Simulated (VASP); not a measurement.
Runs of VASP 6.6.1 on SiC (Moissanite 3C). The structure is cubic, space group F-43m (No. 216). Conventional cell: a = 4.358 Å, b = 4.358 Å, c = 4.358 Å, α = 90.00°, β = 90.00°, γ = 90.00°. Si (site symmetry -43m) has 4 C at 1.89 Å as nearest neighbours. C (site symmetry -43m) is surrounded by 4 Si at 1.89 Å. 

| level | grid for exact exchange (PRECFOCK) | share of exact exchange | pressure (GPa) |
| --- | --- | --- | --- |
| SCAN0 | Fast | - | (a) |
| r2SCAN50 | Fast | - | -7.2 |
| PBE-EpsX | Fast | 0.1429 | 0.3 |
| r2SCANh | Fast | - | (b) |
| B3LYP | Normal | - | 3.0 |

Alike in all rows: task band structure; potentials or basis VASP PAW PBE potentials, release 64 (Si, C); no spin polarisation; cell as given; k mesh 5 × 5 × 5; cutoff (eV) 520; smearing fermi-dirac 0.05 eV; the mesh is coarse, so values aren't converged.

**Question.** Fill in the values left out.

**Answer.** (a) -4.2; (b) -1.8.

Caveats: all runs use coarse meshes; an unscreened hybrid on a path of extra k points without a Coulomb cutoff has errors near the mesh points, so the bands along the path aren't reliable; the PAW data sets were made with another functional, which shifts forces and pressure a little.

Runs at the PBE level aren't shown here.

Wall-clock times with 2 atoms in the input: r2SCANh band structure, 2.6 min; PBE-EpsX band structure, 2.6 min; SCAN0 band structure, 2.7 min; B3LYP band structure, 5.6 min; r2SCAN50 band structure, 5.8 min. They ran on one MPI rank of various Intel Xeon processors. The times give a sense of scale, and aren't a controlled comparison. The hosts were shared, so the times are rough.
